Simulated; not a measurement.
# Sb: the effect of functional

Crystal: Sb.

```xyz
2
Lattice="3.4203 0.0000 0.0000 -1.7102 2.9621 0.0000 0.0000 0.0000 5.5774" Properties=species:S:1:pos:R:3 pbc="T T T"
Sb    1.7102    0.9874    4.1831
Sb    0.0000    1.9747    1.3944
```

This isn't the form of Sb at room conditions, which is rhombohedral.

The cell isn't the ideal one: volume scaled by 1.06.

Alike in all runs:

| Item | Value |
| --- | --- |
| Program | unnamed code |
| Task | single point |
| Potentials or basis | all-electron LAPW, scalar-relativistic |
| Cutoff | 148 eV (chosen from the basis error) |
| Basis error allowed | 0.001 eV/atom |
| k mesh | 9 × 9 × 5 |
| Occupations | fermi-dirac, width 0.05 eV |
| Spin | no spin polarisation |

| functional | pressure (GPa) |
| --- | --- |
| LDA | -5.7 |
| PBEsol | ? |
| r2SCAN | -2.6 |

**Question.** What does the run with functional PBEsol give?

**Answer.** Pressure -4.7 GPa.

Timing: 3 timed runs behind this (inputs of 2 atoms) took 4.3 to 5.7 s of wall time each, on one thread of Intel Xeon Platinum 8488C (Sapphire Rapids). The hosts were shared with other jobs. The program was a development build.
